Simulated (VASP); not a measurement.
**CaFeSO under changes of volume**

One of the cells (17.640 Å³/atom); the others are scaled copies at fixed shape and fractional positions:

```
Fe Ca S O
1.0
     3.77675    0.00000    0.00000
    -1.88837    3.27076    0.00000
     0.00000    0.00000   11.42416
Fe Ca S O
2 2 2 2
Direct
  0.00000 0.00000 0.94016
  0.00000 0.00000 0.44016
  0.66667 0.33333 0.20707
  0.33333 0.66667 0.70707
  0.33333 0.66667 0.02821
  0.66667 0.33333 0.52821
  0.00000 0.00000 0.77560
  0.00000 0.00000 0.27560
```

| Quantity | Value |
| --- | --- |
| Program | VASP 6.6.1 |
| Functional | PBE |
| Potentials or basis | VASP PAW PBE potentials, release 64 (Fe, Ca_sv, S, O) |
| Cutoff | 520 eV |
| k mesh | 8 × 8 × 3 |
| Occupations | fermi-dirac, width 0.05 eV |
| Spin | collinear spin, ferromagnetic start |
| Starting moments | [3.0, 3.0, 0.0, 0.0, 0.0, 0.0, 0.0, 0.0] μB |

```csv
volume (Å³/atom),energy over the lowest point (meV/atom),pressure (GPa),largest force (eV/Å)
16.257,?,?,?
16.602,5.24,3.4,0.542
16.948,0.00,1.4,0.424
17.640,1.27,-1.9,0.410
17.986,6.99,-3.4,0.446
18.332,15.65,-4.7,0.479
```

Question: What does the run at 16.257 Å³/atom give?

Answer: Energy over the lowest point 14.98 meV/atom; pressure 5.6 GPa; largest force 0.672 eV/Å.

Worked out: A Birch-Murnaghan fit of order 3 (a polynomial in V^(-2/3)) to the other rows has its minimum at 17.23 Å³/atom with B0 = V·E''(V) = 86 GPa and B' = 4.4 at fixed shape and positions, which overstates the stiffness. It gives 14.96 meV/atom at 16.257 Å³/atom, against the run's 14.98, and -dE/dV = 5.6 GPa, against 5.6.

Energies are extrapolated to zero smearing.

Caveats: only a ferromagnetic start was run, and an antiferromagnetic order may lie lower in energy.

Cost: 6 timed runs behind this (PBE equation of state; inputs of 8 atoms) needed 6 to 8.3 min of wall time each (median 7.4 min), on one MPI rank of AMD EPYC 7R43 (Zen 3). Launch command: `mpirun -np 1 vasp_std > vasp.out`. The hosts were shared with other jobs.
